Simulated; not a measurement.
## Compressing SrZrN₂: a fit and a missing row

SrZrN₂, R-3m, a = 3.383 Å, c = 17.786 Å. The structure is a Materials Project entry; whether it is the stable form wasn't checked. The program: PBE, PAW, 420 eV, Γ-centred 12×12×12 mesh on 4 atoms, Gaussian smearing 0.01 eV; no spin polarisation. Shape and atoms are relaxed at each volume; pressure is positive in compression.

```
V (Å³/atom) P (GPa)
     12.930        ?
     13.371    17.47
     13.812    10.70
     14.253     4.93
     14.694     0.02
     15.134    -4.17
     15.575    -7.73
     16.163   -11.67
```

Problem. Take V0 = 14.694 Å³/atom, count pressures from its P0 = 0.02 GPa, fit the third-order Birch–Murnaghan form to the other rows, and predict the missing pressure.

Solution. With the Eulerian strain f = ½[(V0/V)^(2/3) − 1] and y = (P − P0)/[3f(1 + 2f)^(5/2)], the form is the line y = B0 + 1.5 B0 (B0′ − 4) f. Rows (f, y): 0.03246, 153.1; 0.02107, 152.4; 0.01026, 151.6; -0.00974, 150.6; -0.01904, 149.5; -0.03077, 148.4. Means f = 0.0007067, y = 150.93; Σ(Δf)² = 0.003004, ΣΔfΔy = 0.2166; the slope is their ratio. y = 150.9 + 72.09 f GPa, so B0 = 150.9 GPa and B0′ = 4 + 2 × (72.09)/(3 × 150.9) = 4.32. At V = 12.930, f = 0.04450, y = 154.11 and P = 25.48 GPa. The run gave 25.42 GPa, so the fit is 0.06 GPa too high, a small miss on the scale of the series.

Cost: 8 runs of about 5 core-minutes in all, on Intel Xeon 6975P-C (Granite Rapids) (shared hosts).